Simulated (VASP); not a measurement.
# Ag2F (P-3m1) in VASP: single point with r2SCAN

Aim: the single point of Ag2F with r2SCAN.

All numbers are computed with VASP 6.6.1; they aren't measurements. Logs are shortened: lines on timing, memory, paths and dates and some standing lists are left out, and cuts for length are marked.

## Step 1: The cell of the first run

Symmetry: P-3m1, No. 164, trigonal system. Conventional cell: a = 2.996 Å, b = 2.996 Å, c = 5.721 Å, α = 90.00°, β = 90.00°, γ = 120.00°. Ag (site symmetry 3m) has 3 F at 2.46 Å and 9 Ag at 2.81 to 3.00 Å within 3.3 Å. F (site symmetry -3m) has 6 Ag at 2.46 Å and 6 F at 3.00 Å within 3.3 Å.

## Step 2: Single point, r2SCAN

The input, POSCAR:

```
Ag2F
1.0
    2.9962445516      0.0000002887      0.0000000000
   -1.4981225258      2.5948237532      0.0000000000
    0.0000000000      0.0000000000      5.7214831224
Ag F
2 1
Direct
    0.3333333333      0.6666666667      0.6931980465
    0.6666666667      0.3333333333      0.3068019535
    0.0000000000      0.0000000000      0.0000000000
```

The input, INCAR.step1:

```
  PREC = Accurate
  ENCUT = 520
  ISMEAR = 0
  SIGMA = 0.1
  LREAL = F
  LASPH = T
  NELM = 100
  NBANDS = 22
  GGA = PE
  ALGO = Normal
  EDIFF = 1E-4
  LWAVE = T
  LCHARG = F
```

The input, INCAR.step2:

```
  PREC = Accurate
  ENCUT = 520
  EDIFF = 1E-7
  ISMEAR = 0
  SIGMA = 0.1
  LREAL = F
  LASPH = T
  NELM = 100
  ALGO = Normal
  ISIF = 2
  LWAVE = F
  LCHARG = F
  METAGGA = R2SCAN
  LMIXTAU = T
  NBANDS = 22
  ISTART = 1
```

The input, KPOINTS:

```
Automatic mesh
0
Gamma
  18 18 8
```

Potentials or basis: VASP PAW PBE potentials, release 64 (Ag, F).

Launch:

```bash
> cat potpaw_PBE.64/Ag/POTCAR potpaw_PBE.64/F/POTCAR > POTCAR
> cp INCAR.step1 INCAR
> mpirun -np 1 vasp_std > vasp.out
> cp INCAR.step2 INCAR
> mpirun -np 1 vasp_std > vasp.out
```

OUTCAR:

```text
PREC = Accurate
   ENCUT = 520
   EDIFF = 1E-7
   ISMEAR = 0
   LREAL = F
   LASPH = T
   NELM = 100
   ISIF = 2
   METAGGA = R2SCAN
   ISTART = 1

 ion  position               nearest neighbor table
   1  0.333  0.667  0.693-   3 2.46   3 2.46   3 2.46   2 2.81   2 2.81   2 2.81
   2  0.667  0.333  0.307-   3 2.46   3 2.46   3 2.46   1 2.81   1 2.81   1 2.81
   3  0.000  0.000  0.000-   1 2.46   2 2.46   1 2.46   2 2.46   2 2.46   1 2.46

  LATTYP: Found a hexagonal cell.
 ALAT       =     2.9962445516
 C/A-ratio  =     1.9095514481

  Lattice vectors:

 A1 = (   2.9962445516,   0.0000002887,   0.0000000000)
 A2 = (  -1.4981225258,   2.5948237532,   0.0000000000)
 A3 = (   0.0000000000,   0.0000000000,   5.7214831224)

Analysis of symmetry for initial positions (statically):
=====================================================================
 Subroutine PRICEL returns:
 Original cell was already a primitive cell.

 Routine SETGRP: Setting up the symmetry group for a
 hexagonal supercell.

 Subroutine GETGRP returns: Found 12 space group operations
 (whereof 12 operations were pure point group operations)
 out of a pool of 24 trial point group operations.

The static configuration has the point symmetry D_3d.

Analysis of symmetry for dynamics (positions and initial velocities):
=====================================================================
 Subroutine PRICEL returns:
 Original cell was already a primitive cell.

 Routine SETGRP: Setting up the symmetry group for a
 hexagonal supercell.

 Subroutine GETGRP returns: Found 12 space group operations
 (whereof 12 operations were pure point group operations)
 out of a pool of 24 trial point group operations.

The dynamic configuration has the point symmetry D_3d.

 Subroutine INISYM returns: Found 12 space group operations
 (whereof 12 operations are pure point group operations),
 and found     1 'primitive' translations

----------------------------------------------------------------------------------------

                                     Primitive cell

  volume of cell :      44.4830

  direct lattice vectors                    reciprocal lattice vectors
     2.996244552  0.000000289  0.000000000     0.333751110  0.192691336  0.000000000
    -1.498122526  2.594823753  0.000000000    -0.000000037  0.385382608  0.000000000
     0.000000000  0.000000000  5.721483122     0.000000000  0.000000000  0.174779857

  length of vectors
     2.996244552  2.996244552  5.721483122     0.385382608  0.385382608  0.174779857

  position of ions in fractional coordinates (direct lattice)
     0.333333333  0.666666667  0.693198047
     0.666666667  0.333333333  0.306801953
     0.000000000  0.000000000  0.000000000

  ion indices of the primitive-cell ions
   primitive index   ion index
                 1           1
                 2           2
                 3           3

----------------------------------------------------------------------------------------

 KPOINTS: Automatic mesh

Automatic generation of k-mesh.
 Grid dimensions read from file:
 generate k-points for:   18   18    8

 Generating k-lattice:

  Cartesian coordinates                     Fractional coordinates (reciprocal lattice)
     0.018541728  0.010705074  0.000000000     0.055555556  0.000000000  0.000000000
    -0.000000002  0.021410145  0.000000000     0.000000000  0.055555556  0.000000000
     0.000000000  0.000000000  0.021847482     0.000000000  0.000000000  0.125000000

  Length of vectors
     0.021410145  0.021410145  0.021847482

  Shift w.r.t. Gamma in fractional coordinates (k-lattice)
     0.000000000  0.000000000  0.000000000

 Subroutine IBZKPT returns following result:
 ===========================================

 Found    266 irreducible k-points:

 Following reciprocal coordinates:
            Coordinates               Weight
  0.000000  0.000000  0.000000      1.000000
  0.055556  0.000000  0.000000      6.000000
  0.111111  0.000000  0.000000      6.000000
  0.166667  0.000000  0.000000      6.000000
  0.222222  0.000000  0.000000      6.000000
  0.277778  0.000000  0.000000      6.000000
[... 16 lines left out ...]
  0.333333  0.111111  0.000000     12.000000
  0.388889  0.111111  0.000000     12.000000
 [... further k-points ...]
   k-points           NKPTS =    266   k-points in BZ     NKDIM =    266   number of bands    NBANDS=     22
   number of dos      NEDOS =    301   number of ions     NIONS =      3
   total plane-waves  NPLWV =  27648
   dimension x,y,z NGX =    24 NGY =   24 NGZ =   48
   dimension x,y,z NGXF=    48 NGYF=   48 NGZF=   96
   ions per type =               2   1
   NGX,Y,Z   is equivalent  to a cutoff of  13.32, 13.32, 13.95 a.u.
   NGXF,Y,Z  is equivalent  to a cutoff of  26.63, 26.63, 27.89 a.u.
 SYSTEM =  unknown system
   PREC   = accura    normal or accurate (medium, high low for compatibility)
   ISTART =      1    job   : 0-new  1-cont  2-samecut
   ICHARG =      0    charge: 1-file 2-atom 10-const
   ISPIN  =      1    spin polarized calculation?
   LNONCOLLINEAR =      F non collinear calculations
   LSORBIT =      F    spin-orbit coupling
   LASPH  =      T    aspherical Exc in radial PAW
   ENCUT  =  520.0 eV  38.22 Ry    6.18 a.u.   5.57  5.57 10.64*2*pi/ulx,y,z
   NELM   =    100;   NELMIN=  2; NELMDL=  0     # of ELM steps
   EDIFF  = 0.1E-06   stopping-criterion for ELM
   LREAL  =      F    real-space projection
   EDIFFG = 0.1E-05   stopping-criterion for IOM
   NSW    =      0    number of steps for IOM
   IBRION =     -1    ionic relax: 0-MD 1-quasi-New 2-CG
   NFREE  =      0    steps in history (QN), initial steepest desc. (CG)
   ISIF   =      2    stress and relaxation
   ISYM   =      2    0-nonsym 1-usesym 2-fastsym
   POTIM  = 0.5000    time-step for ionic-motion
   TEBEG  =    0.0;   TEEND  =   0.0 temperature during run
   PSTRESS=    0.0 pullay stress
   NELECT =      29.0000    total number of electrons
   NUPDOWN=      -1.0000    fix difference up-down
   EMIN   =  10.00;   EMAX   =-10.00  energy-range for DOS
   EFERMI =   0.00;   METHOD = LEGACY
   ISMEAR =     0;   SIGMA  =   0.10  broadening in eV -4-tet -1-fermi 0-gaus
   EFERMI_NEDOS =   21; number of points for ismear=-14 and -15
   IALGO  =     38    algorithm
   IMIX   =      4    mixing-type and parameters
     AMIX     =   0.40;   BMIX     =  1.00
     AMIX_MAG =   1.60;   BMIX_MAG =  1.00
  volume/ion in A,a.u.               =      14.83       100.06
  Fermi-wavevector in a.u.,A,eV,Ry     =   1.419525  2.682512 27.416419  2.015050
  Thomas-Fermi vector in A             =   2.540536
   LORBIT       =      0    0 simple, 1 ext, 2 COOP (PROOUT), +10 PAW based schemes
   METAGGA = R2SCAN    functional components
   LHFCALC =     F    Hartree Fock is set to
   AEXX    =    0.0000 exact exchange contribution
   IVDW    =     0    specifies the selected vdW correction
   LEPSILON=     F    determine dielectric tensor
   LRPA    =     F    only Hartree local field effects (RPA)
 non-spin polarized calculation
 Gauss-broadening in eV      SIGMA  =   0.10
  energy-cutoff  :      520.00
  volume of cell :       44.48
 maximum number of plane-waves:      1221
 NGX is ok and might be reduce to    24
   NGX = 11   NGY = 11   NGZ = 21

 number of electron      29.0000002 magnetization

 Free energy of the ion-electron system (eV)
  ---------------------------------------------------
  ext. energy  EPLUGINS =         0.00000000
  ---------------------------------------------------
  free energy    TOTEN  =       -48.35110113 eV

  energy without entropy =      -48.34900447  energy(sigma->0) =      -48.35005280

 E-fermi :   6.1806     XC(G=0): -12.2106

 val. band max:        6.1488062391   @ k =   0.2222   0.1667   0.5000
 cond. band min:       6.1855970041   @ k =  -0.1111   0.4444   0.1250
 fundamental gap:      0.0367907650
 Fermi energy:         6.1806265563

 k-point     1 :       0.0000    0.0000    0.0000
  band No.  band energies     occupation
      1     -18.4331      2.00000
      2      -0.5952      2.00000
      3       0.4012      2.00000
      4       1.3504      2.00000
      5       1.3504      2.00000
      6       1.4335      2.00000
[... 14 lines left out ...]
     21      24.1312      0.00000
     22      24.1312      0.00000

 k-point     2 :       0.0556    0.0000    0.0000
  band No.  band energies     occupation
      1     -18.4248      2.00000
      2      -0.5617      2.00000
      3       0.4425      2.00000
      4       1.2721      2.00000
      5       1.3510      2.00000
      6       1.3640      2.00000
[... 14 lines left out ...]
     21      23.5382      0.00000
     22      23.8116      0.00000

 k-point     3 :       0.1111    0.0000    0.0000
  band No.  band energies     occupation
      1     -18.4013      2.00000
      2      -0.4737      2.00000
      3       0.5110      2.00000
      4       1.1042      2.00000
      5       1.2626      2.00000
      6       1.3839      2.00000
[... 14 lines left out ...]
     21      23.0863      0.00000
     22      23.4059      0.00000

 k-point     4 :       0.1667    0.0000    0.0000
  band No.  band energies     occupation
      1     -18.3649      2.00000
      2      -0.3682      2.00000
      3       0.4557      2.00000
      4       0.9781      2.00000
      5       1.2866      2.00000
      6       1.3600      2.00000
[... 14 lines left out ...]
     21      22.7424      0.00000
     22      23.3185      0.00000

 k-point     5 :       0.2222    0.0000    0.0000
  band No.  band energies     occupation
      1     -18.3200      2.00000
      2      -0.2959      2.00000
      3       0.2726      2.00000
      4       0.8946      2.00000
      5       1.2762      2.00000
      6       1.3523      2.00000
[... 14 lines left out ...]
     21      22.2281      0.00000
     22      23.2914      0.00000

 k-point     6 :       0.2778    0.0000    0.0000
  band No.  band energies     occupation
      1     -18.2716      2.00000
      2      -0.2861      2.00000
      3       0.0675      2.00000
      4       0.8119      2.00000
      5       1.1656      2.00000
      6       1.3577      2.00000
[... 14 lines left out ...]
     21      21.4267      0.00000
     22      23.2237      0.00000

 k-point     7 :       0.3333    0.0000    0.0000
  band No.  band energies     occupation
      1     -18.2257      2.00000
      2      -0.3278      2.00000
      3      -0.1067      2.00000
      4       0.7138      2.00000
      5       1.0589      2.00000
      6       1.2750      2.00000
[... 324 lines left out ...]
      6       1.3336      2.00000
[... 14 lines left out ...]
     21      22.5267      0.00000
     22      22.7199      0.00000

 k-point    21 :       0.2222    0.1111    0.0000
  band No.  band energies     occupation
      1     -18.2568      2.00000
      2      -0.2486      2.00000
      3       0.0656      2.00000
      4       0.9536      2.00000
      5       1.1140      2.00000
      6       1.2939      2.00000
[... 14 lines left out ...]
     21      21.6142      0.00000
     22      22.0668      0.00000

 k-point    22 :       0.2778    0.1111    0.0000
  band No.  band energies     occupation
      1     -18.2138      2.00000
      2      -0.2712      2.00000
      3      -0.0805      2.00000
      4       0.8520      2.00000
      5       0.9997      2.00000
      6       1.2618      2.00000
[... 14 lines left out ...]
     21      20.6434      0.00000
     22      21.5795      0.00000

 k-point    23 :       0.3333    0.1111    0.0000
  band No.  band energies     occupation
      1     -18.1784      2.00000
      2      -0.3122      2.00000
      3      -0.1811      2.00000
      4       0.7420      2.00000
      5       0.9112      2.00000
      6       1.1598      2.00000
[... 14 lines left out ...]
     21      19.7250      0.00000
     22      21.1730      0.00000

 k-point    24 :       0.3889    0.1111    0.0000
  band No.  band energies     occupation
      1     -18.1551      2.00000
      2      -0.3541      2.00000
      3      -0.2309      2.00000
      4       0.6644      2.00000
      5       0.8551      2.00000
      6       1.0630      2.00000
[... 14 lines left out ...]
     21      18.8914      0.00000
     22      20.9008      0.00000

 [... further k-points ...]

------------------------ aborting loop because EDIFF is reached ----------------------------------------

  FORCE on cell =-STRESS in cart. coord.  units (eV):
  Direction    XX          YY          ZZ          XY          YZ          ZX
  --------------------------------------------------------------------------------------
  -------------------------------------------------------------------------------------
  Total       -0.0023037     -0.0023037      0.0339531     -0.0000000      0.0000000      0.0000000
  in kB       -0.0829737     -0.0829737      1.2229163     -0.0000000      0.0000000      0.0000000
  external PRESSURE =       0.3523230 kB  Pullay stress =       0.0000000 kB

 VOLUME and BASIS-vectors are now :
 -----------------------------------------------------------------------------
  energy-cutoff  :      520.00
  volume of cell :       44.48
      direct lattice vectors                 reciprocal lattice vectors
     2.996244552  0.000000289  0.000000000     0.333751110  0.192691336  0.000000000
    -1.498122526  2.594823753  0.000000000    -0.000000037  0.385382608  0.000000000
     0.000000000  0.000000000  5.721483122     0.000000000  0.000000000  0.174779857

 POSITION                                       TOTAL-FORCE (eV/Angst)
 -----------------------------------------------------------------------------------
     -0.00000      1.72988      3.96612        -0.000000      0.000000     -0.005001
      1.49812      0.86494      1.75536        -0.000000     -0.000000      0.005001
      0.00000      0.00000      0.00000         0.000000     -0.000000      0.000000
 -----------------------------------------------------------------------------------
    total drift:                                0.000000     -0.000000     -0.000000

  FREE ENERGIE OF THE ION-ELECTRON SYSTEM (eV)
  ---------------------------------------------------
  free  energy   TOTEN  =       -48.3511011250 eV

  energy  without entropy=      -48.3490044722  energy(sigma->0) =      -48.35005280
```

It took 6.2 min on 1 thread of Intel Xeon 6975P-C (Granite Rapids), shared host; peak memory 0.35 GiB.

Results:

```
Free energy            : -48.3511 eV
Pressure               : 0.0 GPa
Largest force          : 0.005 eV/Å
Band gap on the k mesh : zero (an odd number of electrons rules out a gap without spin polarisation)
```

Forces in eV/Å, atoms in the order of the input:
```
Ag   0.000  0.000 -0.005
Ag   0.000  0.000  0.005
F    0.000  0.000  0.000
```

Stress tensor (GPa, compression positive):
```
-0.01  0.00  0.00
 0.00 -0.01  0.00
 0.00  0.00  0.12
```

Caveat: the PAW data sets were made with another functional, which shifts forces and pressure a little.

The gap in the log of VASP goes by the Fermi energy; the results here count the filled bands.